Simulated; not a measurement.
Clean, relaxed (001) surface of CuO, space group Cccm (No. 66) (top face towards +c; atoms held fixed, by place in the list: 1, 2, 3, 4):

```yaml
crystal:
  lattice:
    - [2.94870, 0.00000, 0.00000]
    - [-0.00819, 2.94869, 0.00000]
    - [0.00000, 0.00000, 26.01471]
  atoms:
    - { symbol: O, position: [0.50000, 0.50000, 0.32674] }
    - { symbol: Cu, position: [0.50000, 0.00000, 0.37624] }
    - { symbol: O, position: [0.50000, 0.50000, 0.42574] }
    - { symbol: Cu, position: [0.00000, 0.50000, 0.47525] }
    - { symbol: O, position: [0.50000, 0.50000, 0.52465] }
    - { symbol: Cu, position: [0.50000, 0.00000, 0.57418] }
    - { symbol: O, position: [0.50000, 0.50000, 0.62397] }
    - { symbol: Cu, position: [0.00000, 0.50000, 0.66916] }
```

These are results of DFT PBE, scalar-relativistic, plane waves, PAW, not measurements. Cutoff 420 eV; k points 10×10×1 on the computed 8-atom cell (Γ-centred); Gaussian smearing, width 0.10 eV; no spin polarisation. The cell repeats along c with a dipole correction in the vacuum.

F (atom) is put at the top (Cu) at (0.00, 0.50) site, one adsorbate per 8.7 Å², and relaxed. E_ads counts from the clean slab and the free adsorbate (spin-polarised where it has unpaired electrons); negative means bound. Heights count from the highest slab atom after relaxation. Bonded neighbours lie within 1.25 times the sum of covalent radii (1.35 for H) and, on that scale, within 12 % of the closest. With the adsorbate the cell is lengthened along c to keep the vacuum.

(1) How strongly does it bind, and where does its anchoring atom end?

(2) How high does its anchoring atom sit over the highest slab atom, and what is the shortest contact with the surface?

(3) The clean face has a work function of 4.50 eV. How does the adsorbate change it?

Each end is the local minimum or symmetric point that its start leads to. This ideal cut is polar: the work functions of its two faces differ by 4.0 eV. Real polar faces reconstruct or get covered, and then bind electron donors or acceptors far more weakly.

Spin polarisation was left out, and a magnetic state may lie lower.

Results:

(1) -3.37 eV; at (0.00, 0.50), 1 bonded neighbour (Cu).

(2) 1.74 Å; F–Cu 1.74 Å.

(3) By +5.44 eV.

The reference crystal is a form of CuO, which isn't its usual structure.

Wall times, where recorded: PBE cell relaxation (4 atoms), 4 min on one thread; PBE relaxation (3 runs, 8 to 9 atoms), 2.8 to 6.4 min each on 2 threads; PBE single point, 8 min on one thread. They ran on Arm Neoverse V1 or Intel Xeon at 2.6 GHz (Ice Lake), where recorded. This isn't a like-for-like benchmark. Some hosts were shared with other jobs. The program was a development build.
